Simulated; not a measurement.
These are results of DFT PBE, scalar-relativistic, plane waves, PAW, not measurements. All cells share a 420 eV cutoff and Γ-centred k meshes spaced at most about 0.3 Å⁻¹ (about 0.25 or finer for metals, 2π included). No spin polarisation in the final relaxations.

These are static total energies at zero pressure.

Two forms of SnGeN2 were relaxed alike.

A.

```
Sn Ge N
1.0
    -2.85483    3.90768    2.57885
     2.85483   -3.90768    2.57885
     2.85483    3.90768   -2.57885
Sn Ge N
2 2 4
Direct
  0.81690 0.44882 0.86808
  0.58075 0.94882 0.13192
  0.38439 0.50241 0.38198
  0.12042 0.00241 0.61802
  0.04054 0.14485 0.39569
  0.74917 0.64485 0.60431
  0.40392 0.90392 0.50000
  0.40392 0.40392 0.00000
```

B.

```
Sn Ge N
1.0
     3.15312    0.00000    0.00000
     0.00000    3.15312    0.00000
     0.00000    0.00000   12.16809
Sn Ge N
1 1 2
Direct
  0.50000 0.50000 0.49324
  0.00000 0.00000 0.31763
  0.50000 0.50000 0.88025
  0.50000 0.50000 0.97079
```

Question: Which form is favoured at zero pressure, and by what margin per atom?

Answer: A is lower, by 66 meV/atom. A has space group Ima2 (No. 46), 14.4 Å³/atom and a gap of 0.84 eV on its mesh; B has space group P4mm (No. 99), 30.2 Å³/atom and no gap. The shortest distance is 1.85 Å (Ge–N) in A and 1.10 Å (N–N) in B. B holds N–N pairs as short as in free N₂ molecules (shortest 1.10 Å); in A the shortest N–N distance is 2.85 Å. Even the lower one lies +0.15 eV/atom against the reference forms of the elements (uncorrected), a margin that errors in the energy of the gaseous reference can exceed. In A, Sn is surrounded by 3 N at 2.28–2.30 Å; around Ge lie 4 N at 1.85–1.93 Å; N on a site of symmetry m is surrounded by 2 Ge at 1.85–1.89 Å and 1 Sn at 2.30 Å; 1 more site not described. In B, Sn is surrounded by 4 Ge at 3.09 Å and 4 Sn at 3.15 Å; Ge has 4 Sn at 3.09 Å and 4 Ge at 3.15 Å; N on its first site has 1 N at 1.10 Å; 1 more site not described. Origin: A is a Materials Project cell, relaxed; B was invented.

No dispersion correction is applied, so the spacing and binding between layers, chains or molecules are poorly described (P4mm), and this can change margins and order among such cells. Kohn–Sham gaps at this level usually fall short of measured ones. Cells relaxed within their symmetry can be saddle points.

Of two of the runs behind this (PBE cell relaxation; inputs of 4 to 8 atoms), the shorter took 66 s of wall time and the longer 4.2 min, on one thread of Intel Xeon at 2.7 GHz. Launch command: `dft run input.yaml --threads 1 --pin off --max-ram 2560MiB --backend cpu --events-out ev --progress --plain --runs-dir out`. The hosts were shared, and the program was a development build.
